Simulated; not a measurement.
# Te2W: elastic constants

This session takes Te2W and sets out to tighten the relaxation for response calculations and compute the elastic constants.

Method: DFT PBE+D3(BJ), scalar-relativistic, plane waves, PAW.

1 further run of the same task is left out (set aside as unsound or not needed).

## Step 1: Starting point

It takes space group Pmn2_1 (No. 31, orthorhombic). Conventional cell: a = 3.483 Å, b = 6.264 Å, c = 13.635 Å, α = 90.00°, β = 90.00°, γ = 90.00°. Te (site symmetry m) has 3 W at 2.81 Å as nearest neighbours. Te (site symmetry m) is surrounded by 3 W at 2.72 Å. Around Te (site symmetry m) lie 3 W at 2.71 to 2.73 Å. W (site symmetry m) is surrounded by 6 Te at 2.72 to 2.81 Å and 2 W at 2.84 Å. W (site symmetry m) is surrounded by 6 Te at 2.71 to 2.81 Å and 2 W at 2.84 Å.

As a file:

```
CELL_PARAMETERS angstrom
3.48331 0.00000 0.00000
0.00000 6.26426 0.00000
0.00000 0.00000 13.63493
ATOMIC_POSITIONS crystal
Te 0.50000 0.70880 0.90123
Te 0.00000 0.29120 0.40123
Te 0.00000 0.64183 0.66116
Te 0.50000 0.35817 0.16116
Te 0.50000 0.14488 0.61334
Te 0.00000 0.85512 0.11334
Te 0.00000 0.20235 0.85367
Te 0.50000 0.79765 0.35367
W 0.00000 0.45963 0.01546
W 0.50000 0.54037 0.51546
W 0.50000 0.10407 0.99934
W 0.00000 0.89593 0.49934
```

It is the result of an earlier relaxation at this level (volume 24.79 Å³/atom; gap on the mesh: none (metal)).

## Step 2: Relaxing to 0.001 eV/Å, with the smearing for a metal

Response runs need a geometry at rest under their own mesh and occupations; hence this stricter relaxation.

input.yaml reads:

```yaml
crystal:
  lattice:
    - [3.4833113557, 0.0, 0.0]
    - [0.0, 6.2642610642, 0.0]
    - [0.0, 0.0, 13.6349339455]
  atoms:
    - { symbol: Te, position: [0.5, 0.7087950973, 0.9012316784] }
    - { symbol: Te, position: [0.0, 0.2912049027, 0.4012316784] }
    - { symbol: Te, position: [0.0, 0.6418341875, 0.6611589919] }
    - { symbol: Te, position: [0.5, 0.3581658125, 0.1611589919] }
    - { symbol: Te, position: [0.5, 0.1448800552, 0.6133392738] }
    - { symbol: Te, position: [0.0, 0.8551199448, 0.1133392738] }
    - { symbol: Te, position: [0.0, 0.2023530767, 0.8536707953] }
    - { symbol: Te, position: [0.5, 0.7976469233, 0.3536707953] }
    - { symbol: W, position: [0.0, 0.4596320204, 0.0154642207] }
    - { symbol: W, position: [0.5, 0.5403679796, 0.5154642207] }
    - { symbol: W, position: [0.5, 0.1040722141, -0.0006649601] }
    - { symbol: W, position: [0.0, 0.8959277859, 0.4993350399] }
basis:
  ecutwfc: 420
kpoints:
  mp_grid: { grid: [10, 6, 4] }
hamiltonian:
  xc: pbe
  dispersion: d3bj
scf:
  occupations: { method: fermi_dirac, width: 0.15 }
output:
  forces: true
  stress: true
  eigenvalues: true
relax:
  adjacent_minimum: "off"
  f_tol: 0.001
  max_steps: 60
  cell: { stress_tol: 0.01 }
```

Started as:

```console
dft run input.yaml --threads 8 --pin off --max-ram 22528MiB --backend cpu --events-out ev --progress --plain --runs-dir out
```

The log of the run:

```text
Warning: RAYON_NUM_THREADS=8 ignored (pool sized by the plan → 8); use --threads N
band count auto-derived: 113 (N_el = 184.0; filled up to band 92; 111 by the electrons, moments and atoms)
Engine: dft, x86_64-unknown-linux-gnu
Pseudopotentials: kind: paw
Pseudopotential: Te, paw, valence charge 16, recommended cutoff 420 eV (normal), Te.paw
Pseudopotential: W, paw, valence charge 14, recommended cutoff 420 eV (normal), W.paw
Functional definition: PBE
  parameter kappa = 0.804
  parameter beta = 0.06672455060314922
  exchange = pbe_x(kappa = kappa, mu = beta*pi^2/3)
  correlation = pbe_c(beta = beta)
Crystal: 12 atoms, lattice volume = 297.519 Å³
Basis set: ecut = 420 eV, 5815 PW (Γ), exchange–correlation on 48×90×192 points (8 copies of the dense FFT grid, shifted against one another)
Bands: 113, of which v1, the nominal top of the filled ones, is band 92 counted from 1 (91 counted from 0)
Symmetry: 4 space group operations
Space group: Pmn21 (ITA 31), of the structure as read, at distance tolerance 6.7e-5 Å
k-points: 72 of 240 (time reversal used)
Non-local potential: Te, projectors of the file, l = 0: 2, l = 1: 2, l = 2: 2, l = 3: 2
Non-local potential: W, projectors of the file, l = 0: 3, l = 1: 2, l = 2: 2, l = 3: 1
PAW form: soft (Blöchl's): semilocal exchange-correlation on the pseudo side does not see the compensation charge
PAW one-centre angular grid: Te, 590 points (default); XC on 64 Gauss nodes
PAW one-centre angular grid: W, 590 points (default); XC on 64 Gauss nodes
Initial density: superposition of atomic densities (neutral atoms: chi_scale 0, normalization atom), corrected by the library's trained network
Initial wavefunctions: pseudopotential atomic-orbital guess
Functional: x = pbe(κ = 0.804, μ = 0.2195149727645171), c = pbe(β = 0.06672455060314922)
SCF iter   1: F=—  HF=-97386.285962 eV  |F-HF|=—  |Δ(HF+E_count)|=         —  Δρ=3.76e-3  dr2=2.01e-2  ethr=1.77e-3  ⟨swp⟩=6.9  Hψ=35309  notcnv=0  defer=15
preconditioner: auto → LDOS  [metal: Δε(μ)=0.019 eV  Ē_g=7.882 eV  σ=0.150 eV  W_gap=0.03  n_scr=88 (ndim 8)  ℏωp=18.3 eV  f_vac=0.016  D(μ)=3.36/eV (n_scr^D=16)  β→1.0]
SCF iter   2: F=—  HF=-97386.304026 eV  |F-HF|=—  |Δ(HF+E_count)|=   1.81e-2  Δρ=1.25e-3  dr2=2.14e-2  ethr=1.09e-5  ⟨swp⟩=2.0  Hψ=15761  notcnv=0  defer=14
SCF iter   3: F=—  HF=-97386.301853 eV  |F-HF|=—  |Δ(HF+E_count)|=   2.17e-3  Δρ=7.31e-4  dr2=7.02e-3  ethr=1.09e-5  ⟨swp⟩=2.0  Hψ=13354  notcnv=0  defer=14
SCF iter   4: F=—  HF=-97386.300979 eV  |F-HF|=—  |Δ(HF+E_count)|=   8.74e-4  Δρ=2.47e-4  dr2=7.70e-4  ethr=3.82e-6  ⟨swp⟩=1.1  Hψ=8099  notcnv=0  defer=14
SCF iter   5: F=—  HF=-97386.300853 eV  |F-HF|=—  |Δ(HF+E_count)|=   1.26e-4  Δρ=5.12e-5  dr2=3.68e-5  ethr=4.19e-7  ⟨swp⟩=2.0  Hψ=9635  notcnv=0  defer=14
SCF iter   6: F=—  HF=-97386.300811 eV  |F-HF|=—  |Δ(HF+E_count)|=   4.13e-5  Δρ=9.21e-6  dr2=7.37e-7  ethr=2.00e-8  ⟨swp⟩=2.0  Hψ=10252  notcnv=0  defer=14
SCF iter   7: F=-97386.300811 eV  HF=-97386.300811 eV  |F-HF|=3.31e-8  |Δ(HF+E_count)|=   2.11e-8  Δρ=2.88e-6  dr2=5.40e-8  ethr=5.43e-11  ⟨swp⟩=10.4  Hψ=35898  notcnv=0
SCF 1 converged in 7 iterations: F = -97386.300811 eV  dr2 = 5.40e-8
relax step   1: F+E_penalty+E_count = -97386.30081125 eV  Δ(F+E_penalty+E_count) = +0.000e0 eV  max|allowed force component| = 8.326e-2 eV/Å  Δτ_max = 0.0000 Å  P = +0.003 GPa  Ω = 297.519 Å³  (7 SCF iters, dr2 threshold 1.00e-7 eV, accepted)
[... from here on, the SCF cycles and remarks between the steps are left out ...]
relax step   2: F+E_penalty+E_count = -97386.29608111 eV  Δ(F+E_penalty+E_count) = +4.730e-3 eV  max|allowed force component| = 1.726e-1 eV/Å  Δτ_max = 0.0319 Å  P = -0.169 GPa  Ω = 296.707 Å³  energy of the carried Pulay correction = +1.848e-4 eV  (6 SCF iters, dr2 threshold 4.33e-7 eV, rejected (line search))
relax step   3: F+E_penalty+E_count = -97386.30331184 eV  Δ(F+E_penalty+E_count) = -2.501e-3 eV  max|allowed force component| = 8.823e-3 eV/Å  Δτ_max = 0.0087 Å  P = -0.006 GPa  Ω = 296.809 Å³  energy of the carried Pulay correction = +1.616e-4 eV  (10 SCF iters, accepted)
relax step   4: F+E_penalty+E_count = -97386.30324686 eV  Δ(F+E_penalty+E_count) = +6.499e-5 eV  max|allowed force component| = 2.056e-2 eV/Å  Δτ_max = 0.0047 Å  P = -0.020 GPa  Ω = 296.947 Å³  energy of the carried Pulay correction = +1.302e-4 eV  (6 SCF iters, dr2 threshold 7.22e-9 eV, rejected (line search))
relax step   5: F+E_penalty+E_count = -97386.30338654 eV  Δ(F+E_penalty+E_count) = -7.469e-5 eV  max|allowed force component| = 1.435e-3 eV/Å  Δτ_max = 0.0016 Å  P = +0.001 GPa  Ω = 296.796 Å³  energy of the carried Pulay correction = +1.646e-4 eV  (9 SCF iters, accepted)
relax step   6: F+E_penalty+E_count = -97386.30343477 eV  Δ(F+E_penalty+E_count) = -4.823e-5 eV  max|allowed force component| = 3.434e-3 eV/Å  Δτ_max = 0.0050 Å  P = +0.003 GPa  Ω = 296.681 Å³  energy of the carried Pulay correction = +1.906e-4 eV  (7 SCF iters, dr2 threshold 3.28e-10 eV, accepted)
relax step   7: F+E_penalty+E_count = -97386.30342519 eV  Δ(F+E_penalty+E_count) = +9.579e-6 eV  max|allowed force component| = 1.323e-3 eV/Å  Δτ_max = 0.0029 Å  P = -0.003 GPa  Ω = 296.769 Å³  energy of the carried Pulay correction = +1.706e-4 eV  (6 SCF iters, dr2 threshold 7.37e-10 eV, accepted)
relax step   8: F+E_penalty+E_count = -97386.30343037 eV  Δ(F+E_penalty+E_count) = -5.181e-6 eV  max|allowed force component| = 6.493e-4 eV/Å  Δτ_max = 0.0006 Å  P = +0.001 GPa  Ω = 296.754 Å³  energy of the carried Pulay correction = +1.741e-4 eV  (6 SCF iters, dr2 threshold 1.09e-10 eV, accepted)
relax step   9: F+E_penalty+E_count = -97386.30325822 eV  Δ(F+E_penalty+E_count) = +1.722e-4 eV  max|allowed force component| = 6.547e-4 eV/Å  Δτ_max = 0.0000 Å  P = +0.001 GPa  Ω = 296.754 Å³  stress off target by 2.04e-3 GPa  SCF on the basis re-selected at this cell (its energy is not comparable with the rows above)  (6 SCF iters)
basis re-selected at this cell: Δ(F+E_penalty+E_count) = +1.722e-4 eV, ΔP = +0.000 GPa vs the last step (what re-selecting the basis moved, of the pressure what is left beyond the Pulay correction that the steps carried, after the strain that the cell walked since its last selection, with what the two solves' SCF thresholds leave and, on support functions, any second-order correction that the steps lacked; it is no measure of the basis error at this ecutwfc). This SCF's stress stands 2.04e-3 GPa from its target on what of the cell is left free (relax.cell.stress_tol is 1.00e-2 GPa) and its largest allowed force component is 6.55e-4 eV/Å (relax.f_tol is 1.00e-3 eV/Å): within both
SCF converged after 6 iterations
Free energy (F): -97386.303258 eV
Harris-Foulkes:  -97386.303258 eV  (|F-HF|=2.91e-11)
Internal energy: -97386.033105 eV  (E = F + TS)
E sigma→0 (E₀):  -97386.168182 eV
Entropy (-TS):   -0.270153 eV (-22.513 meV/atom)
Fermi energy:    13.428836 eV
--- Per-component energies (eV) ---
  E_band       = -2370.794586
  E_kinetic    = 3256.230334
  E_local      = -13544.460630  (includes V_loc(G=0)·N_el)
  E_nonlocal   = -2474.322488
  E_hartree    = 7865.679023
  E_xc         = -2065.706626
  E_vxc        = -1793.676858  (∫ρ·V_xc dr)
  E_paw        = -71552.942962  (= ΣΔE_a)
  E_vpaw       = -3545.921364  (= ΣTr[D̂ρ^β])
  E_aug_tail   = -0.001673  (compensation charges beyond the density's cutoff)
  E_ewald      = -18864.038337
  E_disp       = -6.469744  (pairwise vdW)
  E_smearing   = -0.270153  (= −TS)
  E_closure    = 0.000000  (closes the sum)
  Σ components = -97386.303258   (vs F -97386.303258, Δ=0.00e0)
--- Forces (eV/Å), atoms counted from 1 ---
  atom   1  Te    -0.00000000     0.00030081    -0.00035268
  atom   2  Te     0.00000000    -0.00030081    -0.00035268
  atom   3  Te    -0.00000000    -0.00022323     0.00032000
  atom   4  Te     0.00000000     0.00022323     0.00032000
  atom   5  Te    -0.00000000    -0.00043293     0.00032098
  atom   6  Te     0.00000000     0.00043293     0.00032098
  atom   7  Te     0.00000000     0.00003208    -0.00021087
  atom   8  Te     0.00000000    -0.00003208    -0.00021087
  atom   9  W     -0.00000000    -0.00048598     0.00009640
  atom  10  W      0.00000000     0.00048598     0.00009640
  atom  11  W      0.00000000    -0.00065471    -0.00017382
  atom  12  W     -0.00000000     0.00065471    -0.00017382
  max |Σ_I F_I| component: 2.36e-8 eV/Å
--- Stress (GPa, compression-positive) ---
        0.000420       0.000000      -0.000000
        0.000000       0.000566      -0.000000
       -0.000000      -0.000000       0.002040
  P = ⅓ Tr σ = 0.0010 GPa (0.010 kbar)
--- Band table (eV; the first three rows and the last of 72) ---
  k-point 0: bands = ["-60.7340", "-60.7340", "-60.6966", "-60.6966", "-25.1533", "-25.1533", "-25.1191", "-25.1190", "-25.0644", "-25.0644", "-24.9701", "-24.9701", "-24.9238", "-24.9238", "-24.7501", "-24.7501", "-23.7230", "-23.7222", "-23.7121", "-23.7115", "-23.7049", "-23.7048", "-23.6964", "-23.6964", "-23.6939", "-23.6933", "-23.6797", "-23.6794", "-23.6759", "-23.6734", "-23.6692", "-23.6690", "-23.6601", "-23.6598", "-23.6517", "-23.6494", "-23.5926", "-23.5926", "-23.5852", "-23.5851", "-23.5746", "-23.5742", "-23.5663", "-23.5660", "-23.5454", "-23.5451", "-23.5337", "-23.5336", "-23.5034", "-23.5032", "-23.5011", "-23.5008", "-23.4939", "-23.4939", "-23.4908", "-23.4906", "-0.2441", "0.1374", "0.8109", "1.4684", "1.8337", "2.0539", "2.1160", "2.3697", "6.7799", "6.9363", "7.2822", "7.9418", "8.3308", "8.4859", "8.8222", "8.9675", "9.4336", "10.5807", "10.6089", "10.7425", "10.7477", "10.7870", "11.0297", "11.1794", "11.5206", "11.5256", "11.8469", "12.1331", "12.3326", "12.5230", "12.7945", "12.9406", "13.0447", "13.2353", "13.3861", "13.5149", "14.2417", "14.2730", "14.3876", "14.5738", "14.6251", "15.2783", "15.4174", "15.7141", "15.8682", "16.0574", "16.4153", "16.4709", "16.5727", "16.9620", "16.9644", "17.2321", "17.5577", "17.7770", "18.0071", "18.3062", "18.7262"]
[... 3 lines left out ...]
--- Relaxed structure (8 steps of the walk, 6 accepted, 1 SCFs on fresh bases) ---
  F+E_penalty+E_count = -97386.30325822 eV   max|allowed force component| = 6.547e-4 eV/Å   (the final SCF, on the basis selected at the relaxed cell)
  cell:  # Å, volume = 296.7540 Å³
    - [3.48208377407072, -4.362690729538252e-19, -4.019645112493294e-34]
    - [-7.845705101116569e-19, 6.280602268397918, 4.743889683686684e-34]
    - [-1.573433724306966e-33, 1.0325658815764465e-33, 13.569256287171472]
  atoms:
    - { symbol: Te, position: [0.5, 0.7069521920612855, 0.9011510283554196] }
    - { symbol: Te, position: [-1.8397583887707526e-19, 0.2930478079387149, 0.4011510283554196] }
    - { symbol: Te, position: [-2.0353440849969422e-19, 0.6438730129782383, 0.6617075831701182] }
    - { symbol: Te, position: [0.5, 0.3561269870217619, 0.16170758317011824] }
    - { symbol: Te, position: [0.5, 0.14744903886842342, 0.6134113057675092] }
    - { symbol: Te, position: [2.5645970043977236e-19, 0.8525509611315766, 0.11341130576750909] }
    - { symbol: Te, position: [2.1071485079432093e-19, 0.20024232397956626, 0.8531339693377074] }
    - { symbol: Te, position: [0.5, 0.7997576760204338, 0.3531339693377072] }
    - { symbol: W, position: [2.0936315878119223e-19, 0.4575348077199723, 0.015128858706467239] }
    - { symbol: W, position: [0.5, 0.5424651922800279, 0.5151288587064673] }
    - { symbol: W, position: [0.5, 0.10168524018343533, -0.0003327453372212325] }
    - { symbol: W, position: [-2.3828980430047722e-19, 0.898314759816565, 0.4996672546627788] }
```

It took 2.1 min on 8 threads of AMD EPYC 9R45 (Zen 5), shared host; peak memory 2.8 GiB.

Step by step:

| step | E - E(step 1) (eV/cell) | largest force component (eV/Å) | pressure (GPa) | volume (Å³) |
| --- | --- | --- | --- | --- |
| 1 | 0.0000 | 0.0833 | 0.00 | 297.52 |
| 2 | 0.0047 | 0.1726 | -0.17 | 296.71 |
| 3 | -0.0025 | 0.0088 | -0.01 | 296.81 |
| 4 | -0.0024 | 0.0206 | -0.02 | 296.95 |
| 5 | -0.0026 | 0.0014 | 0.00 | 296.80 |
| 6 | -0.0026 | 0.0034 | 0.00 | 296.68 |
| 7 | -0.0026 | 0.0013 | 0.00 | 296.77 |
| 8 | -0.0026 | 0.0006 | 0.00 | 296.75 |
| 9 | -0.0024 | 0.0007 | 0.00 | 296.75 |

Step 1 is the start. Step 9 repeats the geometry before it on a plane-wave basis chosen anew for that cell, so its energy need not be comparable with the rows above. Steps 2, 4 were tried and not accepted.

|  | before | after | change |
| --- | --- | --- | --- |
| a (Å) | 3.483 | 3.482 | 0.0 % |
| b (Å) | 6.264 | 6.281 | +0.3 % |
| c (Å) | 13.635 | 13.569 | -0.5 % |
| volume (Å³/atom) | 24.79 | 24.73 | -0.3 % |
| shortest distance (Å) | 2.712 | 2.714 | +0.1 % |
| space group (0.01 Å) | Pmn2_1 | Pmn2_1 | same |

Forces and stress were held to the start's 4 operations: a distortion of lower symmetry was not tested.

[end of part 1 of 2]
